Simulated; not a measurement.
**Varying the input for PbS**

All trials start from this input:

```yaml
crystal:
  lattice:
    - [2.1126617058, 1.2197458045, 3.4519162518]
    - [-2.1126617058, 1.2197458045, 3.4519162518]
    - [0.0, -2.4394916091, 3.4519162518]
  atoms:
    - { symbol: Pb, position: [0.98056578, 0.98056578, 0.98056578] }
    - { symbol: S, position: [0.47503555, 0.47503555, 0.47503555] }
basis:
  ecutwfc: 420
kpoints:
  mp_grid: { grid: [6, 6, 6] }
hamiltonian:
  xc: pbe
scf:
  occupations: { method: gaussian, width: 0.1 }
output:
  forces: true
  stress: true
  eigenvalues: true
```

Command:

```bash
dft run input.yaml --threads 1 --pin off --max-ram 1331MiB --backend cpu --events-out ev --progress --plain --runs-dir out
```

The run converges in 6 SCF iterations on 32 irreducible k-points: pressure 0.90 GPa, largest force 0.011 eV/Å, gap on the sampled k-points 0.45 eV.

The inputs are trials, many of them unsound on purpose. Their numbers show the effect of the settings and aren't properties of the material. Each trial's input is given as a difference from the reference's; energies are extrapolated to zero smearing where there is one, and pressure is positive in compression.

Trial 1:

```diff
 crystal:
+  cell: [4, 4, 4]
 kpoints:
-  mp_grid: { grid: [6, 6, 6] }
+  mp_grid: { kspacing: 0.43 }
 hamiltonian:
-  xc: pbe
+  xc: pw92
 scf:
-  occupations: { method: gaussian, width: 0.1 }
+  occupations: { method: cold, width: "0.02 Ry" }
+  max_iter: 72
```

The program refuses the input:

```text
Error: YAML parse error: error: line 9 column 3: unknown field `cell`, expected one of checkpoint, saddle_side, structure_sha256, lattice, periodic, space_group, setting, atoms, reduce_to_primitive, conventional_axes, supercell, defects, symmetry, host
```

Next try, without the unknown key:

```diff
 crystal:
-  cell: [4, 4, 4]
```

The run converges in 8 SCF iterations on 19 irreducible k-points: pressure -3.90 GPa, largest force 0.008 eV/Å, gap on the sampled k-points 1.25 eV.

Trial 2:

```diff
 scf:
-  occupations: { method: gaussian, width: 0.1 }
+  occupations: { method: fixed }
+  convergence: { dr2_threshold: "1e-12 eV" }
 output:
+  dos: { method: smearing }
```

The run converges in 10 SCF iterations on 32 irreducible k-points: the reference's energy to 0.01 meV per atom, pressure 0.90 GPa, largest force 0.011 eV/Å, gap on the sampled k-points 0.45 eV.

Trial 3:

```diff
 crystal:
+  symmetry: { tolerance: -1 }
 kpoints:
-  mp_grid: { grid: [6, 6, 6] }
+  mp_grid: { grid: [2, 1, 3], shift: [0, 0, 0.5] }
 scf:
+  mixing: { ndim: 20, q_tf: 1.4 }
+  max_iter: 68
```

The program refuses the input:

```text
Error: invalid value for `crystal.symmetry.tolerance`: must be finite and in (0, 0.25); got -1
```

Next try, with these keys changed back:

```diff
 crystal:
-  symmetry: { tolerance: -1 }
```

The run converges in 8 SCF iterations on 4 irreducible k-points: energy 838 meV per atom above the reference, pressure 7.88 GPa, largest force 0.168 eV/Å. It warns that the mesh lowers the symmetry.

Trial 4:

```diff
 basis:
-  ecutwfc: 420
+  ecutwfc: "48 Ry"
+  ecutrho_ratio: 2
 kpoints:
-  mp_grid: { grid: [6, 6, 6] }
+  mp_grid: { grid: [1, 6, 4] }
 scf:
-  occupations: { method: gaussian, width: 0.1 }
+  occupations: { method: fixed }
+  max_iter: 85
```

The run converges in 7 SCF iterations on 14 irreducible k-points: energy 774 meV per atom above the reference, pressure 7.16 GPa, largest force 0.125 eV/Å, gap on the sampled k-points 0.33 eV. It warns that the density cutoff lies under the recommended one; that the mesh lowers the symmetry.

Trial 5:

```diff
 crystal:
+  symmetry: { detect: false }
 kpoints:
-  mp_grid: { grid: [6, 6, 6] }
+  mp_grid: { grid: [5, 3, 1], shift: [0.25, 0.25, 0.25] }
 hamiltonian:
-  xc: pbe
+  xc: lda
```

The run converges in 6 SCF iterations on 15 irreducible k-points: pressure -3.89 GPa, largest force 0.025 eV/Å, gap on the sampled k-points 1.65 eV.

Trial 6:

```diff
 kpoints:
-  mp_grid: { grid: [6, 6, 6] }
+  mp_grid: { grid: [7, 1, 1], shift: [0.5, 0.5, 0.5] }
 scf:
+  lower_state_search: "off"
+  algorithm: direct_min
+  max_iter: 30
+  convergence: { dr2_threshold: "1e-5 eV" }
```

The run converges in 5 SCF iterations on 4 irreducible k-points: energy 587 meV per atom below the reference, pressure -3.20 GPa, largest force 0.040 eV/Å, gap on the sampled k-points 0.65 eV. It warns that the SCF threshold is loose for the forces; that the SCF threshold is loose for the stress; that the mesh lowers the symmetry.

Trial 7:

```diff
 kpoints:
-  mp_grid: { grid: [6, 6, 6] }
+  mp_grid: { grid: [3, 7, 7] }
```

The run converges in 6 SCF iterations on 44 irreducible k-points: energy 0.37 meV per atom below the reference, pressure 0.84 GPa, largest force 0.022 eV/Å, gap on the sampled k-points 0.99 eV. It warns that the mesh lowers the symmetry.

Trial 8:

```diff
 basis:
+  ecutrho_ratio: 6
 kpoints:
-  mp_grid: { grid: [6, 6, 6] }
+  mp_grid: { kspacing: 0.57 }
```

The run converges in 6 SCF iterations on 13 irreducible k-points: energy 6.75 meV per atom above the reference, pressure 0.98 GPa, largest force 0.031 eV/Å, gap on the sampled k-points 0.45 eV.

Trial 9 (origin moved):

```diff
 crystal:
   atoms:
-    - { symbol: Pb, position: [0.98056578, 0.98056578, 0.98056578] }
-    - { symbol: S, position: [0.47503555, 0.47503555, 0.47503555] }
+    - { symbol: Pb, position: [1.41656578, 1.17456578, 1.28756578] }
+    - { symbol: S, position: [0.91103555, 0.66903555, 0.78203555] }
 basis:
-  ecutwfc: 420
+  ecutwfc: 500
 kpoints:
-  mp_grid: { grid: [6, 6, 6] }
+  mp_grid: { kspacing: 1.3 }
+  band_path: { path: [VBM, CBM], npoints: 5 }
 hamiltonian:
-  xc: pbe
+  xc: r2scan
```

The run converges in 8 SCF iterations on 4 irreducible k-points: pressure 7.47 GPa, largest force 0.521 eV/Å, gap on the sampled k-points 0.53 eV.

Trial 10 (volume scaled):

```diff
 crystal:
   lattice:
-    - [2.1126617058, 1.2197458045, 3.4519162518]
-    - [-2.1126617058, 1.2197458045, 3.4519162518]
-    - [0.0, -2.4394916091, 3.4519162518]
+    - [2.3464077409, 1.3546991408, 3.833838135]
+    - [-2.3464077409, 1.3546991408, 3.833838135]
+    - [0.0, -2.7093982817, 3.833838135]
 basis:
-  ecutwfc: 420
+  xc_grid: 1
 hamiltonian:
-  xc: pbe
+  xc: blyp
 scf:
-  occupations: { method: gaussian, width: 0.1 }
+  occupations: { method: fermi_dirac, width: "100 K" }
```

The run converges in 7 SCF iterations on 32 irreducible k-points: pressure -6.38 GPa, largest force 0.104 eV/Å, gap on the sampled k-points 1.08 eV. Forces of BLYP on these PAW sets can be off by 10 %.

Trial 11:

```diff
 scf:
+  n_extra_bands: 3
```

The run converges in 6 SCF iterations on 32 irreducible k-points: the reference's energy to 0.01 meV per atom, pressure 0.90 GPa, largest force 0.011 eV/Å, gap on the sampled k-points 0.45 eV.

Trial 12:

```diff
-basis:
-  ecutwfc: 420
+basis: {}
 hamiltonian:
+  hubbard: { sites: [{ species: S, l: p, u_eff: 3.1 }] }
```

The run converges in 8 SCF iterations on 32 irreducible k-points: pressure 1.70 GPa, largest force 0.038 eV/Å, gap on the sampled k-points 0.95 eV. Under a U the state reached may not be the lowest.

Wall-clock times with 2 atoms in the input, where recorded: LDA single point (2 runs), 2.7 to 3 s each; PBE single point (8 runs), 1.7 to 6.9 s each; BLYP single point, 6 s; PBE+U single point, 6.5 s; r2SCAN single point, 20 s. They ran on one thread (processor not recorded). The times give a sense of scale, and aren't a controlled comparison. The program was a development build.
